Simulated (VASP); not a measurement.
Crystal: YbAl3.

```xyz
4
Lattice="4.2921 0.0000 0.0000 0.0000 4.2921 0.0000 0.0000 0.0000 4.2921" Properties=species:S:1:pos:R:3 pbc="T T T"
Yb    0.0000    0.0000    0.0000
Al    2.1460    0.0000    2.1460
Al    2.1460    2.1460    0.0000
Al    0.0000    2.1460    2.1460
```

The cell comes from a database or a generator and needn't be the stable form of this composition.

- Program: VASP 6.6.1
- Task: relaxation of cell and atoms
- Functional: RPBE
- Dispersion: D3
- Potentials or basis: VASP PAW PBE potentials, release 64 (Yb, Al)
- Cutoff: 600 eV
- k mesh: 6 × 6 × 6
- Occupations: fermi-dirac, width 0.05 eV
- Spin: collinear spin, ferromagnetic start
- Starting moments: [1.0, 0.0, 0.0, 0.0] μB

At the start: pressure -3.9 GPa; volume 19.77 Å³/atom.

Q: Where does the relaxation end?

A: Over 4 steps the energy falls by 14.0 meV/atom and the volume is 18.79 Å³/atom (-5.0 %); space group Pm-3m (No. 221, to 0.05 Å); moment 0.00 μB per cell.

Step by step:
```tsv
step	energy change (eV)	largest force (eV/Å)	pressure (GPa)	volume (Å³)
1	0.0000	0.0000	-3.86	79.07
2	-0.0572	0.0000	1.21	73.74
3	-0.0576	0.0000	0.53	74.64
4	-0.0559	0.0000	-0.01	75.14
```

Final structure:
```yaml
crystal:
  lattice:
    - [4.21985, 0.00000, 0.00000]
    - [0.00000, 4.21985, 0.00000]
    - [0.00000, 0.00000, 4.21985]
  atoms:
    - { symbol: Yb, position: [0.00000, 0.00000, 0.00000] }
    - { symbol: Al, position: [0.50000, 0.00000, 0.50000] }
    - { symbol: Al, position: [0.50000, 0.50000, 0.00000] }
    - { symbol: Al, position: [0.00000, 0.50000, 0.50000] }
```

Caveat: the PAW data sets were made with another functional, which shifts forces and pressure a little; without U or exact exchange the f levels are misplaced, which can close gaps and shift moments and volumes; pairwise dispersion overbinds metals, which lowers pressure and volume.

Run time: the RPBE+D3 cell relaxation behind this (4 atoms in its input) took 7 min of wall time on one MPI rank of Intel Xeon 6975P-C (Granite Rapids). Command: `mpirun -np 1 vasp_std > vasp.out`. The host was shared with other jobs, which can slow a run.
